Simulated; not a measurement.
**Sn–S: is SnS2 on the hull?**

These are results of DFT PBE+D3(BJ), scalar-relativistic, plane waves, PAW, not measurements. All cells share a 420 eV cutoff and Γ-centred k meshes spaced at most about 0.3 Å⁻¹ (2π included). No spin polarisation.

Formation energies are uncorrected and refer to the elements' standard structures at the same level. The references include grey tin.

These are static total energies at zero pressure.

The table holds the lowest structure computed at each composition within 0.1 eV/atom of the hull, and the phase in question; other known phases may be missing.

```csv
phase,form,source,x(S),ΔE_f (eV/atom)
Sn,element,-,0.0000,-0.035
SnS,"GeS type, Pnma",COD,0.5000,-0.550
Sn2S3,Pnma,"Materials Project, matches COD",0.6000,-0.498
SnS2,"cadmium iodide type, P-3m1",COD,0.6667,?
S,element,-,1.0000,0.000
```

The lowest database cell of Sn (-0.035) lies slightly below the reference, hence the non-zero entry.

Question: Below what formation energy would SnS2 be stable against the other rows?

Answer: The lowest mixture at x = 0.6667 joins Sn2S3 (x = 0.6000) and S (x = 1.0000). The lever rule gives a share t = (0.6667 − 0.6000)/(1.0000 − 0.6000) = 0.167 of the atoms in S, so the tie line stands at -0.498 + 0.167 × (0.000 − (-0.498)) = -0.415 eV/atom.

Question: What does the calculation give, and what follows?

Answer: The cell (cadmium iodide type, P-3m1; a = 3.668 Å, c = 5.827 Å) has -0.462 eV/atom, 47 meV/atom below the line. So it is stable against the phases computed.

SnS2 lies below the mixture of Sn2S3 and sulfur, in line with its being a well-known stable compound. The driving force is the oxidation of the remaining Sn(II) to Sn(IV): the tin 5s lone pair is given up to sulfur 3p states, and S–S bonds are replaced by Sn–S bonds. Although the formation energy per atom weakens from SnS to SnS2, per tin atom it becomes more negative. The second oxidation step gains less than the first, probably because the 5s electrons are bound more tightly than the 5p electrons.

Sn2S3 is the more delicate case. As a mixed-valence compound containing both Sn(II) and Sn(IV), it has an energy close to that of a mixture of SnS and SnS2, and once SnS2 is included it lies almost exactly on the line between them. The calculation therefore supports SnS2 as a hull phase among the computed structures, but does not settle whether Sn2S3 is stable against disproportionation into its two neighbours.
